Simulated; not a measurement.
# GaAs (F-43m): further runs, part 2 of 2

### 3 Single point, HF, 21.23 Å³/atom (volume scaled by 0.94)

Input file input.yaml:

```yaml
crystal:
  lattice:
    - [0.0, 2.7691429914, 2.7691429914]
    - [2.7691429914, 0.0, 2.7691429914]
    - [2.7691429914, 2.7691429914, 0.0]
  atoms:
    - { symbol: As, position: [0.75, 0.75, 0.75] }
    - { symbol: Ga, position: [0.0, 0.0, 0.0] }
hamiltonian:
  xc: hf
  pseudopotentials: { kind: paw }
kpoints:
  mp_grid: { grid: [4, 4, 4] }
scf:
  occupations: { method: fermi_dirac, width: 0.05 }
output:
  forces: true
  stress: true
  eigenvalues: true
```

Potentials or basis: built-in PAW.

Command:

```bash
dft run input.yaml --threads 2 --pin off --max-ram 5632MiB --backend cpu --events-out ev --progress --plain --runs-dir out
```

What it wrote:

```text
Warning: output.stress: scf.convergence.dr2_threshold = 1e-7 eV (the SCF's general default) is looser than the 2e-10 eV advised for a printed stress (1e-10 eV for each atom of the cell: 2). What an SCF threshold leaves in a stress goes as its square root, and in the free energy as the threshold itself, and one threshold admits the most on a small cell: of the crystals measured, under no hybrid functional and no lock of the moments, on runs that ended without the residual-converged pass, on stresses that held no estimate of that error, the worst erred by over 100 MPa in a component at 1e-7 eV an atom and by under 5 at 1e-10. Set scf.convergence.dr2_threshold to 2e-10 eV or tighter. The threshold is an SCF's pass mark: one that does not reach it within its budget of iterations ends unconverged, or closes short of it on a stop that the run arms, and scf.convergence.dr2_threshold's page says what that costs each kind of run
Warning: output.stress: scf.exx.energy_threshold = 1e-6 eV is looser than the 2e-8 eV advised for a stress under a hybrid functional (1e-8 eV for each atom of the cell: 2). Every SCF of the exchange loop can meet its threshold on dr2 while the loop round them stops early: no threshold on dr2 bounds what that leaves in the stress. Set scf.exx.energy_threshold to 2e-8 eV or tighter. The threshold is the loop's pass mark: a loop that does not reach it within its budget of cycles ends unconverged, and scf.exx.energy_threshold's page has the law
Warning: RAYON_NUM_THREADS=2 ignored (pool sized by the plan → 2); use --threads N
Engine: dft, aarch64-unknown-linux-gnu
Pseudopotentials: kind: paw
Pseudopotential: As, paw, valence charge 15, recommended cutoff 420 eV (normal), As.paw
Pseudopotential: Ga, paw, valence charge 13, recommended cutoff 420 eV (normal), Ga.paw
Functional definition: HF
  exchange = exact_x
  correlation = 0
Crystal: 2 atoms, lattice volume = 42.468 Å³
Basis set: ecut = 420 eV, 869 PW (Γ)
Bands: 18, of which v1, the nominal top of the filled ones, is band 14 counted from 1 (13 counted from 0)
Symmetry: 24 space group operations
Space group: F-43m (ITA 216), of the structure as read, at distance tolerance 3.5e-5 Å
k-points: 8 of 64 (time reversal used)
[... 72 lines left out ...]
  E_vxc        = 0.000000  (∫ρ·V_xc dr)
  E_exx        = -488.690301  (= α·E_x^exact, valence–valence)
  E_paw        = -3412.152861  (= ΣΔE_a)
  E_vpaw       = 322.035624  (= ΣTr[D̂ρ^β])
  E_aug_tail   = -0.000145  (compensation charges beyond the density's cutoff)
  E_ewald      = -2754.967391
  E_core_change = -2.606483  (= ΣΔE_core)
  E_smearing   = -0.000000  (= −TS)
  E_closure    = -0.000000  (closes the sum)
  Σ components = -8562.622578   (vs F -8562.622578, Δ=0.00e0)
--- Forces (eV/Å), atoms counted from 1 ---
  atom   1  As    -0.00000000     0.00000000    -0.00000000
  atom   2  Ga    -0.00000000    -0.00000000     0.00000000
  max |Σ_I F_I| component: 2.68e-16 eV/Å
--- Stress (GPa, compression-positive) ---
       11.993732      -0.000000      -0.000000
        0.000000      11.993732       0.000000
        0.000000       0.000000      11.993732
  P = ⅓ Tr σ = 11.9937 GPa (119.937 kbar)
--- Band table (eV; the first three rows and the last of 8) ---
  k-point 0: bands = ["-41.4292", "-41.4292", "-41.4292", "-41.4107", "-41.4107", "-18.3285", "-18.3285", "-18.3285", "-18.2101", "-18.2101", "-11.0224", "7.0942", "7.0942", "7.0942", "15.5080", "17.4410", "17.4410", "17.4410"]
  k-point 1: bands = ["-41.4287", "-41.4287", "-41.4287", "-41.4103", "-41.4103", "-18.3418", "-18.3175", "-18.3175", "-18.2107", "-18.2107", "-10.0134", "1.8072", "6.1930", "6.1930", "15.5665", "18.5580", "18.5580", "20.7848"]
  k-point 2: bands = ["-41.4282", "-41.4282", "-41.4282", "-41.4100", "-41.4100", "-18.3558", "-18.3081", "-18.3081", "-18.2102", "-18.2102", "-8.3584", "-2.2177", "5.4876", "5.4876", "14.9220", "18.3965", "18.3965", "21.9126"]
  k-point 7: bands = ["-41.4288", "-41.4281", "-41.4270", "-41.4102", "-41.4097", "-18.3723", "-18.2983", "-18.2852", "-18.2214", "-18.2085", "-7.0940", "-1.9433", "2.0833", "2.4876", "18.1521", "19.4935", "19.8263", "20.0973"]
```

Wall time 10 s (2 threads of Arm Neoverse V2, shared host); peak memory 0.68 GiB.

Results:

```
Free energy            : -8562.6226 eV
Pressure               : 12.0 GPa
Band gap on the k mesh : 7.18 eV, indirect (least direct gap 8.41 eV)
```

Caveat: the k mesh is coarse (spacing up to 0.49 Å⁻¹), so the values aren't converged, least of all with exact exchange; the PAW data sets come from PBE, with cores solved anew for the run's functional, which leaves a small shift of forces and pressure; the thresholds are loose for stress.

### 4 Single point, HF, 21.69 Å³/atom (volume scaled by 0.96)

input.yaml, as its differences from that of step 3:

```diff
@@ -2,5 +2,5 @@
   lattice:
-    - [0.0, 2.7691429914, 2.7691429914]
-    - [2.7691429914, 0.0, 2.7691429914]
-    - [2.7691429914, 2.7691429914, 0.0]
+    - [0.0, 2.7886446409, 2.7886446409]
+    - [2.7886446409, 0.0, 2.7886446409]
+    - [2.7886446409, 2.7886446409, 0.0]
   atoms:
```

Command:

```bash
dft run input.yaml --threads 2 --pin off --max-ram 5632MiB --backend cpu --events-out ev --progress --plain --runs-dir out
```

Run time: 9.8 s. Hardware: 2 threads of Arm Neoverse V2, shared host; peak memory 0.7 GiB.

It converged, with:

```yaml
Free_energy: -8562.6830 eV
Pressure: 9.4 GPa
Band_gap_on_the_k_mesh: 7.21 eV, indirect (least direct gap 8.18 eV)
```

Caveat: the k mesh is coarse (spacing up to 0.49 Å⁻¹), so the values aren't converged, least of all with exact exchange; the PAW data sets come from PBE, with cores solved anew for the run's functional, which leaves a small shift of forces and pressure; the thresholds are loose for stress.

### 5 Single point, HF, 22.14 Å³/atom (volume scaled by 0.98)

input.yaml, as its differences from that of step 4:

```diff
@@ -2,5 +2,5 @@
   lattice:
-    - [0.0, 2.7886446409, 2.7886446409]
-    - [2.7886446409, 0.0, 2.7886446409]
-    - [2.7886446409, 2.7886446409, 0.0]
+    - [0.0, 2.8078772807, 2.8078772807]
+    - [2.8078772807, 0.0, 2.8078772807]
+    - [2.8078772807, 2.8078772807, 0.0]
   atoms:
@@ -19 +19,5 @@
   eigenvalues: true
+  write_density: true
+  write_potential: true
+  elf: true
+  volumetric_format: npy
```

Command:

```bash
dft run input.yaml --threads 2 --pin off --max-ram 5632MiB --backend cpu --events-out ev --progress --plain --runs-dir out
```

Run time: 10 s. Hardware: 2 threads of Arm Neoverse V2, shared host; peak memory 0.7 GiB.

It converged, with:

- Free energy: -8562.7296 eV
- Pressure: 7.1 GPa
- Band gap on the k mesh: 7.24 eV, indirect (least direct gap 7.95 eV)

Caveat: the k mesh is coarse (spacing up to 0.48 Å⁻¹), so the values aren't converged, least of all with exact exchange; the PAW data sets come from PBE, with cores solved anew for the run's functional, which leaves a small shift of forces and pressure; the thresholds are loose for stress.

### 6 Single point, HF, 22.59 Å³/atom

Input file input.yaml:

```yaml
crystal:
  lattice:
    - [0.0, 2.82685, 2.82685]
    - [2.82685, 0.0, 2.82685]
    - [2.82685, 2.82685, 0.0]
  atoms:
    - { symbol: As, position: [0.75, 0.75, 0.75] }
    - { symbol: Ga, position: [0.0, 0.0, 0.0] }
hamiltonian:
  xc: hf
  pseudopotentials: { kind: paw }
kpoints:
  mp_grid: { grid: [4, 4, 4] }
scf:
  occupations: { method: fermi_dirac, width: 0.05 }
output:
  forces: true
  stress: true
  eigenvalues: true
```

Potentials or basis: built-in PAW.

Command:

```bash
dft run input.yaml --threads 2 --pin off --max-ram 5632MiB --backend cpu --events-out ev --progress --plain --runs-dir out
```

Wall time 9.9 s (2 threads of Arm Neoverse V2, shared host); peak memory 0.7 GiB.

It converged, with:

* Free energy: -8562.7643 eV
* Pressure: 5.0 GPa
* Band gap on the k mesh: 7.26 eV, indirect (least direct gap 7.73 eV)

Caveat: the k mesh is coarse (spacing up to 0.48 Å⁻¹), so the values aren't converged, least of all with exact exchange; the PAW data sets come from PBE, with cores solved anew for the run's functional, which leaves a small shift of forces and pressure; the thresholds are loose for stress.

### 7 Single point, HF, 23.04 Å³/atom (volume scaled by 1.02)

input.yaml, as its differences from that of step 6:

```diff
@@ -2,5 +2,5 @@
   lattice:
-    - [0.0, 2.82685, 2.82685]
-    - [2.82685, 0.0, 2.82685]
-    - [2.82685, 2.82685, 0.0]
+    - [0.0, 2.8455714065, 2.8455714065]
+    - [2.8455714065, 0.0, 2.8455714065]
+    - [2.8455714065, 2.8455714065, 0.0]
   atoms:
@@ -19 +19,5 @@
   eigenvalues: true
+  write_density: true
+  write_potential: true
+  elf: true
+  volumetric_format: npy
```

Command:

```bash
dft run input.yaml --threads 2 --pin off --max-ram 5632MiB --backend cpu --events-out ev --progress --plain --runs-dir out
```

Run time: 11 s. Hardware: 2 threads of Arm Neoverse V2, shared host; peak memory 0.7 GiB.

It converged, with:

```yaml
Free_energy: -8562.7867 eV
Pressure: 3.1 GPa
Band_gap_on_the_k_mesh: 7.28 eV, indirect (least direct gap 7.51 eV)
```

Caveat: the k mesh is coarse (spacing up to 0.48 Å⁻¹), so the values aren't converged, least of all with exact exchange; the PAW data sets come from PBE, with cores solved anew for the run's functional, which leaves a small shift of forces and pressure; the thresholds are loose for stress.

### 8 Single point, HF, 23.49 Å³/atom (volume scaled by 1.04)

input.yaml, as its differences from that of step 7:

```diff
@@ -2,5 +2,5 @@
   lattice:
-    - [0.0, 2.8455714065, 2.8455714065]
-    - [2.8455714065, 0.0, 2.8455714065]
-    - [2.8455714065, 2.8455714065, 0.0]
+    - [0.0, 2.8640496607, 2.8640496607]
+    - [2.8640496607, 0.0, 2.8640496607]
+    - [2.8640496607, 2.8640496607, 0.0]
   atoms:
```

Command:

```bash
dft run input.yaml --threads 2 --pin off --max-ram 5632MiB --backend cpu --events-out ev --progress --plain --runs-dir out
```

It took 11 s on 2 threads of Arm Neoverse V2, shared host; peak memory 0.71 GiB.

Results (log left out):

```yaml
Free_energy: -8562.7997 eV
Pressure: 1.4 GPa
Band_gap_on_the_k_mesh: 7.29 eV, direct
```

Caveat: the k mesh is coarse (spacing up to 0.47 Å⁻¹), so the values aren't converged, least of all with exact exchange; the PAW data sets come from PBE, with cores solved anew for the run's functional, which leaves a small shift of forces and pressure; the thresholds are loose for stress.

### 9 Single point, HF, 23.94 Å³/atom (volume scaled by 1.06)

Input file input.yaml:

```yaml
crystal:
  lattice:
    - [0.0, 2.8822925071, 2.8822925071]
    - [2.8822925071, 0.0, 2.8822925071]
    - [2.8822925071, 2.8822925071, 0.0]
  atoms:
    - { symbol: As, position: [0.75, 0.75, 0.75] }
    - { symbol: Ga, position: [0.0, 0.0, 0.0] }
hamiltonian:
  xc: hf
  pseudopotentials: { kind: paw }
kpoints:
  mp_grid: { grid: [4, 4, 4] }
scf:
  occupations: { method: fermi_dirac, width: 0.05 }
output:
  forces: true
  stress: true
  eigenvalues: true
```

Potentials or basis: built-in PAW.

Command:

```bash
dft run input.yaml --threads 2 --pin off --max-ram 5632MiB --backend cpu --events-out ev --progress --plain --runs-dir out
```

Run time: 11 s. Hardware: 2 threads of Arm Neoverse V2, shared host; peak memory 0.7 GiB.

It converged, with:

```yaml
Free_energy: -8562.8035 eV
Pressure: -0.1 GPa
Band_gap_on_the_k_mesh: 7.08 eV, direct
```

Caveat: the k mesh is coarse (spacing up to 0.47 Å⁻¹), so the values aren't converged, least of all with exact exchange; the PAW data sets come from PBE, with cores solved anew for the run's functional, which leaves a small shift of forces and pressure; the thresholds are loose for stress.

### 10 Equation of state, HF

Potentials or basis: built-in PAW.

This step only gathers the single runs of the series.

What came out:

```yaml
Equilibrium_volume: "23.91 Å³/atom (rough: see the caveat)"
Bulk_modulus: 78 GPa (rough)
```

Energy against volume, from the lowest point:
```
volume (Å³/atom)  energy (meV/atom)
          21.234              90.45
          21.686              60.21
          22.138              36.93
          22.590              19.59
          23.041               8.39
          23.493               1.86
          23.945               0.00
```

Caveat: the k mesh is coarse (spacing up to 0.48 Å⁻¹), so the values aren't converged, least of all with exact exchange; the potentials were made for another functional, which shifts forces and pressure; the minimum lies near or beyond the end of the volumes run.

### 11 Against experiment

Step 2. A measured direct gap of GaAs is 1.412 eV (direct; 300 K; “Evidence of valence band perturbations in GaAsN/GaAs(001): A combined variable-angle spectroscopic ellipsometry and modulated photoreflectance investigation”, 2008, arxiv:0805.2212); the calculated 7.56 eV misses it by +6.15 eV. So large a miss can be the level of theory's own, or it may mean another phase, state or a wrong row. 3 values of this kind are on record (1.412 to 1.51 eV); this one was drawn at random among those near their median, those with a stated uncertainty first. Spin-orbit coupling on As, Ga is left out. The value is that of HF, without temperature or zero-point motion.
